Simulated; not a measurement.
Here is a calculation.

The input input.yaml:

```yaml
crystal:
  lattice:
    - [-2.1183862774, 2.1183862774, 4.9763781009]
    - [2.1183862774, -2.1183862774, 4.9763781009]
    - [2.1183862774, 2.1183862774, -4.9763781009]
  atoms:
    - { symbol: Eu, position: [0.0, 0.0, 0.0], spin: 8.5 }
    - { symbol: Pd, position: [0.75, 0.25, 0.5] }
    - { symbol: Pd, position: [0.25, 0.75, 0.5] }
    - { symbol: Si, position: [0.37845284, 0.37845284, 0.0] }
    - { symbol: Si, position: [0.62154716, 0.62154716, 0.0] }
hamiltonian:
  xc: pbesol
  pseudopotentials: { kind: paw }
magnetization:
  spin_polarized: true
kpoints:
  mp_grid: { grid: [9, 9, 9] }
scf:
  occupations: { method: fermi_dirac, width: 0.05 }
output:
  forces: true
  stress: true
  eigenvalues: true
  write_density: true
  write_potential: true
  elf: true
  volumetric_format: npy
```

Potentials or basis: built-in PAW.

The run is started by

```sh
$ dft run input.yaml --threads 2 --pin off --max-ram 5632MiB --backend cpu --events-out ev --progress --plain --runs-dir out
```

(1) What does it give for the site moments?

(2) What does it give for the largest force?

(3) What does it give for the net moment?

(4) Predict the pressure.

## Answers

(1) Eu +6.62; Pd +0.01; Si -0.01 μB.

(2) 0.066 eV/Å.

(3) 6.81 μB per cell.

(4) -3.8 GPa.

Caveat: spin-orbit coupling is left out, which moves the levels of the heavy elements; without U or exact exchange the f levels are misplaced, which can close gaps and shift moments and volumes; the PAW data sets come from PBE, with cores solved anew for the run's functional, which leaves a small shift of forces and pressure.

The PBEsol single point behind this (5 atoms in its input) needed 29 s of wall time on 2 threads of Arm Neoverse V2, with a peak memory of 0.73 GiB. The host was shared, and the program was a development build.
